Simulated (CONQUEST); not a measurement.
The system is MnAu.

```xyz
2
Lattice="3.1887 0.0000 0.0000 0.0000 3.1887 0.0000 0.0000 0.0000 3.3099" Properties=species:S:1:pos:R:3 pbc="T T T"
Au    0.0000    0.0000    0.0000
Mn    1.5944    1.5944    1.6549
```

The cell comes from a database or a generator and needn't be the stable form of this composition.

- Program: CONQUEST 1.3
- Task: single point
- Functional: PBEsol
- Potentials or basis: PseudoDojo NC PBEsol, DZP, grid cutoff 150 Ha
- k mesh: 8 × 8 × 8
- Occupations: fermi-dirac, width 0.05 eV
- Spin: collinear spin, ferromagnetic start
- Starting moments: [0.0, 4.0] μB

On this cell: pressure -6.2 GPa; largest force under 0.003 eV/Å; net moment 4.16 μB per cell; site moments Au -0.12; Mn +4.28 μB; band gap on the k mesh none (metal or under the smearing width).

The same run follows on a disturbed copy (atoms moved at random, drawn with an rms of 0.05 Å):

```xyz
2
Lattice="3.1887 0.0000 0.0000 0.0000 3.1887 0.0000 0.0000 0.0000 3.3099" Properties=species:S:1:pos:R:3 pbc="T T T"
Au    3.1682    3.1300    3.2767
Mn    1.5994    1.5909    1.6436
```

Task: What changes?

Result: The energy (extrapolated to zero smearing) moves by +3.9 meV/atom; pressure -6.1 GPa; largest force 0.252 eV/Å; net moment 4.16 μB per cell; site moments Au -0.12; Mn +4.28 μB; band gap on the k mesh none (metal or under the smearing width).

Forces on the atoms (eV/Å):
```
Au   0.095  0.212  0.097
Mn  -0.100 -0.209 -0.100
```

Stress tensor (GPa, compression positive):
```
-5.91  0.13  0.06
 0.13 -6.03  0.10
 0.06  0.10 -6.26
```

Caveats: moments can come out somewhat high in this basis; the basis of atomic orbitals isn't converged, which shifts pressures, moduli and gaps.

Two timed runs behind this (PBEsol single point) needed 6.4 min of wall time each, on one thread of Intel Xeon Platinum 8259CL (Skylake/Cascade Lake). Launch command: `OMP_NUM_THREADS=1 Conquest`. The hosts were shared with other jobs, which can slow a run.
